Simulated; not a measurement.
How far is PAW off for TlBiTe2?

```xyz
4
Lattice="2.2633 1.3067 7.7059 -2.2633 1.3067 7.7059 0.0000 -2.6135 7.7059" Properties=species:S:1:pos:R:3 pbc="T T T"
Tl    0.0000    0.0000    0.0000
Bi    0.0000    0.0000   11.5588
Te    0.0000    0.0000   17.3382
Te    0.0000    0.0000    5.7794
```

Atom numbers follow the list: Tl1, Bi2, Te3, Te4.

The cell is COD entry 2310403, as deposited and not checked against the literature; nothing was relaxed. Its inner coordinates are ideal values, not refined ones.

Spin–orbit coupling is left out, though it moves levels of the heavy atoms by tenths of an eV or more.

All numbers are computed: DFT, PBE, PAW with the program's default frozen-core files, scalar-relativistic; DFT, PBE, all-electron PAW with datasets made for the crystal, scalar-relativistic; DFT, PBE, all-electron LAPW, scalar-relativistic.

For PAW: a Γ-centred 10×10×10 k mesh, Fermi–Dirac smearing of 0.05 eV, cutoff 420 eV, no spin polarisation. The crystal-made all-electron datasets (AE datasets) take a cutoff of 240 eV at this cell. LAPW targets a basis error of 1 meV/atom. The runs share mesh, smearing and spin set-up. Plane-wave (PAW) pressures include the program's estimate of the Pulay term.

Stress and pressure are positive in compression.

Levels count from the top of the valence band.

```
                       quantity     PAW  AE datasets    LAPW
                 pressure (GPa)    0.72         0.73    0.73
                stress xx (GPa)    1.03         1.04    1.04
                stress zz (GPa)    0.10         0.11    0.11
         force on Te3, z (eV/Å)   0.818        0.817   0.817
                  band gap (eV)   0.197        0.197   0.197
 highest filled level at Γ (eV)   0.000        0.000   0.000
   lowest empty level at Γ (eV)   0.315        0.315   0.315
 highest filled level at T (eV)  -0.975       -0.975  -0.975
   lowest empty level at T (eV)   1.043        1.042   1.042
highest filled level at S2 (eV)  -0.833       -0.833  -0.833
  lowest empty level at S2 (eV)   0.756        0.755   0.755
```

PAW's pressure differs from the LAPW value by about 0.01 GPa or less.

Timing: 3 timed runs behind this (inputs of 4 atoms) took 64 s to 3.9 min of wall time each, on one thread of Arm Neoverse V1. Launch command: `dft run input.yaml --threads 1 --pin off --max-ram 3072MiB --backend cpu --events-out ev --progress --plain --runs-dir out`. The hosts were shared, so the times are rough. The program was a development build.
